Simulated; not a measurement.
**A run on TiAl$_{3}$ that went wrong**

Someone meant to compute TiAl$_{3}$ with PBEsol, plane waves and PAW and wrote this input.

```yaml
crystal:
  lattice:
    - [2.839677, 0.0, 0.0]
    - [0.0, 4.681264, 0.0]
    - [0.0, 0.0, 4.900742]
  atoms:
    - { symbol: Ti, position: [0.0, 0.5, 0.165916] }
    - { symbol: Al, position: [0.5, 0.5, 0.667271] }
    - { symbol: Al, position: [0.5, 0.0, 0.330912] }
    - { symbol: Al, position: [0.0, 0.0, 0.8359] }
basis:
  ecutwfc: 420
kpoints:
  mp_grid: { grid: [14, 10, 10] }
hamiltonian:
  xc: pbesol
scf:
  occupations: { method: gaussian, width: 0.1 }
  max_iter: 12
  convergence: { dr2_threshold: "1e-19 eV" }
output:
  forces: true
  stress: true
  eigenvalues: true
```

Command:

```bash
dft run input.yaml --threads 1 --pin off --max-ram 2560MiB --backend cpu --events-out ev --progress --plain --runs-dir out
```

From the log (HF is the Harris–Foulkes energy, dr2 the density residual in eV):

```text
Pseudopotential: Ti, paw, valence charge 12, recommended cutoff 420 eV (normal)
Pseudopotential: Al, paw, valence charge 3, recommended cutoff 420 eV (normal)
Crystal: 4 atoms, lattice volume = 65.147 Å³
Basis set: ecut = 420 eV, 1279 PW (Γ), exchange–correlation on 40×64×72 points (8 copies of the dense FFT grid, shifted against one another)
Bands: 15, of which v1, the nominal top of the filled ones, is band 11 counted from 1 (10 counted from 0)
Symmetry: 4 space group operations
Space group: Pmm2 (ITA 25), of the structure as read, at distance tolerance 4.0e-5 Å
k-points: 288 of 1400 (time reversal used)
PAW frozen core: Ti, regenerated for the run's functional, and the local potential with it (the file was generated under x = pbe(κ = 0.804, μ = 0.2195), c = pbe(β = 0.0667))
PAW frozen core: Al, regenerated for the run's functional, and the local potential with it (the file was generated under x = pbe(κ = 0.804, μ = 0.2195), c = pbe(β = 0.0667))
Initial density: superposition of atomic densities, corrected by the library's trained network
SCF iter   1: HF=-4048.515045 eV  Δρ=4.11e-3  dr2=1.43e-2
SCF iter   2: HF=-4048.512486 eV  Δρ=2.06e-3  dr2=4.32e-3
SCF iter   3: HF=-4048.511464 eV  Δρ=3.18e-4  dr2=1.37e-4
SCF iter   4: HF=-4048.511431 eV  Δρ=4.49e-5  dr2=1.20e-6
   ...
SCF iter  10: HF=-4048.511409 eV  Δρ=4.61e-9  dr2=1.72e-14
SCF iter  11: HF=-4048.511409 eV  Δρ=9.43e-10  dr2=5.92e-16
SCF iter  12: HF=-4048.511409 eV  Δρ=2.11e-10  dr2=3.26e-17
Error: did not converge after 12 iterations: dr2 = 3.26e-17 (threshold 1.00e-19), under the density mixer `msr1`, which `scf.mixing.algorithm: auto` chose by the deck's other keys (type `scf.mixing.algorithm: msr1` to keep it); raise `scf.max_iter`, which need not help a stalled SCF …
```

Question: What is the cause?
A. An SCF threshold too tight for the iterations allowed
B. A cutoff far under the potentials' need
C. Spin-orbit coupling without non-collinear spin
D. Lattice vectors converted from bohr twice
E. A smearing that washes the moments out

Answer: A. The residual can't fall so far within the iterations allowed. The cure is the default threshold.

The change to the input:

```diff
 scf:
-  max_iter: 12
-  convergence: { dr2_threshold: "1e-19 eV" }
```

With the mended input the run converges and gives a pressure of -2.44 GPa, a largest force of 0.048 eV/Å, no gap.

Time of the mended run: 26 s on 1 thread of Intel(R) Xeon(R) Platinum 8488C (Sapphire Rapids), with other jobs on the host, peak memory 0.6 GiB.

This form isn't the usual stable structure of the compound.